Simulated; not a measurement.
Clean, relaxed (101) surface of Si2Mo, space group I4/mmm (No. 139) (top face towards +c; atoms held fixed, by place in the list: 1, 2, 3, 4):

```
CELL_PARAMETERS angstrom
3.19007 0.00000 0.00000
-1.59504 4.22346 0.00000
0.00000 0.00000 24.88707
ATOMIC_POSITIONS crystal
Si 0.42990 0.85980 0.34154
Mo 0.14263 0.28525 0.38131
Si 0.85536 0.71071 0.42108
Si 0.57253 0.14505 0.46023
Mo 0.28450 0.56908 0.49985
Si 0.99840 0.99676 0.54043
Si 0.71355 0.42693 0.57997
Mo 0.42168 0.84385 0.61606
Si 0.13191 0.26250 0.65225
```

Level of theory: DFT PBEsol, scalar-relativistic, plane waves, PAW. Plane waves to 420 eV, a k mesh through Γ of 10×7×1 on the computed 9-atom cell and Gaussian smearing (0.10 eV); no spin polarisation. The cell repeats along c with a dipole correction in the vacuum.

Ge (atom) is put at the bridge (Si-Mo) at (0.28, 0.55) site, one adsorbate per 13.5 Å², and relaxed. E_ads counts from the clean slab and the free adsorbate (spin-polarised where it has unpaired electrons); negative means bound. Heights count from the highest slab atom after relaxation. Bonded neighbours lie within 1.25 times the sum of covalent radii (1.35 for H) and, on that scale, within 12 % of the closest. With the adsorbate the cell is lengthened along c to keep the vacuum.

Q: How strongly does it bind, and where does its anchoring atom end?

A: -4.63 eV; at (0.89, 0.78), 3 bonded neighbours (Mo and Si).

Q: How high does its anchoring atom sit over the highest slab atom, and what is the shortest contact with the surface?

A: 1.32 Å; Ge–Si 2.50 Å.

Q: The clean face has a work function of 5.03 eV. How does the adsorbate change it?

A: By +0.13 eV.

Each end is the local minimum or symmetric point that its start leads to. The slab is only 7.9 Å thick, so the energies aren't converged with thickness.

Wall time of the runs, where recorded: PBEsol cell relaxation (3 atoms), 3.2 min on one thread; PBEsol single point, 4.1 min on one thread; PBEsol relaxation (4 runs, 9 to 10 atoms), 30 s to 17 min each on 2 to 4 threads. They ran on various Arm Neoverse and Intel Xeon processors (where recorded). Launch command of the longest: `dft run input.yaml --threads 2 --pin off --max-ram 5120MiB --backend cpu --events-out ev --progress --plain --runs-dir out`. This isn't a like-for-like benchmark. Some hosts were shared, and the program was a development build.
